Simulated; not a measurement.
Eu on an Al site in AlN

All numbers are calculated (PBE+U (Eu 6 eV), collinear spin, no spin-orbit coupling; PAW set soft_2, 420 eV, k-mesh 2×2×2 shifted by half a step), not measured. The host itself was relaxed with PBE.

The relaxed host crystal (Kohn–Sham gap 4.03 eV over the whole zone):

```
Al N
1.0
     3.13020    0.00000    0.00000
    -1.56510    2.71084    0.00000
     0.00000    0.00000    5.01802
Al N
2 2
Cartesian
  1.5651 0.9036 2.5052
  0.0000 1.8072 5.0142
  1.5651 0.9036 4.4197
  0.0000 1.8072 1.9107
```

Supercell of 36 atoms, rows of the matrix [[-1,1,1],[-1,-2,1],[2,1,1]] times the cell vectors; Eu on an Al site at (0.667, 0.333, 0.499) in fractions of the cell above. Atoms are relaxed at the host's cell; charged cells sit in a uniform background.

Problem. How does the lattice relax around the defect, and where do the electrons go?

Solution. Distances from the Eu atom (Å), by shell of the perfect crystal:

| shell | perfect crystal | charge 0 | charge -1 |
| --- | --- | --- | --- |
| 4 N | 1.91 | 2.20 (2.19 to 2.24) | 2.28 (2.27 to 2.34) |
| 6 Al | 3.09 | 3.17 | 3.18 (3.13 to 3.23) |
| 1 N | 3.10 | 3.08 | 3.20 |
| 6 Al | 3.13 | 3.17 | 3.15 |

```csv
charge,moment of the cell (μB),moment on Eu (μB),4f electrons on Eu,gap of the cell on the mesh (eV),carriers
0,6.00,5.80,6.2,1.92,none in the bands
-1,7.00,6.53,7.0,3.16,none in the bands
```

On this mesh the host's own supercell has a gap of 5.22 eV.

The moment on Eu matches Eu3+ (4f6) at charge 0.

No formation energy is given, since the elements' reference energies were found without the U used here.

Caveats: open f or d shells may hold a state above the lowest; semilocal functionals make gaps too small, which shifts levels too; small supercell, so energies and levels can be off by tenths of an eV; the atoms kept the symmetry of the start, so a distorted state could lie lower.

Cost: 6 of the runs behind this took 2.2 to 69 s of wall time each (median 9.6 s), on 8 threads of Intel Xeon at 2.5 GHz (Skylake/Cascade Lake). For example: PBE single point (36 atoms), 3 s; PBE cell relaxation (4 atoms), 4.3 s; PBE phonon run, 15 s; PBE+U relaxation (2 runs, 36 atoms), 51 to 69 s each. Launch command: `dft run input.yaml --threads 8 --pin off --max-ram 16384MiB --backend cpu --events-out ev --progress --plain --runs-dir out`. Each time covers all that its run computed. The machines were shared, so the times are rough. The program was a development build.
